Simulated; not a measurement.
**Calculated ¹⁷O NMR of the central transition for Ca4Al6WO16**

Cell: a computed structure from the Materials Project (it need not be an observed phase), taken as it stands.

Space group I-43m (No. 217); a = 9.4602 Å.

| site | Wyckoff | site symmetry | x | y | z |
| --- | --- | --- | --- | --- | --- |
| Ca | 8c | .3m | 0.2490 | 0.2490 | 0.7510 |
| Al | 12d | -4.. | 0.2500 | 0.5000 | 0.0000 |
| W | 2a | -43m | 0.0000 | 0.0000 | 0.0000 |
| O12 | 24g | ..m | 0.9563 | 0.3466 | 0.3466 |
| O23 | 8c | .3m | 0.3896 | 0.3896 | 0.3896 |

One atom of each set is listed; the run and its k-mesh use a cell of 27 atoms with edges of 8.19, 8.19, 8.19 Å.

Level of theory: DFT, r2SCAN, plane waves and PAW, scalar-relativistic, 500 eV cutoff, Γ-centred 3×3×3 k-points, Fermi–Dirac smearing 0.02 eV.

¹⁷O has I = 5/2 and Q = -25.58 mb (Pyykkö 2018); at 11.7 T its Larmor frequency is ν₀ = 67.6 MHz. Only the quadrupole interaction is simulated: positions count from each site's isotropic chemical shift, and J coupling is left out, as are shift anisotropy and dipolar coupling, which fast spinning averages.

Problem. What does the ¹⁷O spectrum (fast magic-angle spinning) show for each site?

Solution. 

```csv
site,first shell,C_Q (MHz),η,P_Q (MHz),δ_QIS (ppm),breadth (kHz)
O12,"2 Al at 1.76 Å, angle 143°; also 1 Ca at 2.34 Å",-1.78,0.49,1.85,-4.48,0.703
O23,"1 W at 1.81 Å, 1 Ca at 2.27 Å, angle 180°",-1.09,0.00,1.09,-1.57,0.227
```

δ_QIS = −(ν_Q²/30ν₀²)[I(I+1) − 3/4](1 + η²/3) × 10⁶ ppm with ν_Q = 3|C_Q|/[2I(2I−1)]; it falls as 1/B₀² in ppm, and the breadth as 1/B₀ in kHz.

An axis of threefold or higher order runs through O23, so V_zz lies along it and η is zero. At O12 V_zz runs parallel to the line that joins its two neighbours (within 1°).

The largest force is 1.7 eV/Å, so the atoms aren't at the calculated equilibrium and relaxing them would move these values. Without spin–orbit coupling the gradients at and beside W can be off by some per cent, at some sites by more.

The run took 68 s of wall time (68 s of CPU time) and 1.5 GiB at its peak, on 1 thread of Arm Neoverse V1 (aarch64; 8 cores open to the job, memory cap 2.5 GiB, no GPU), a shared host with a load of 0.6 a core.
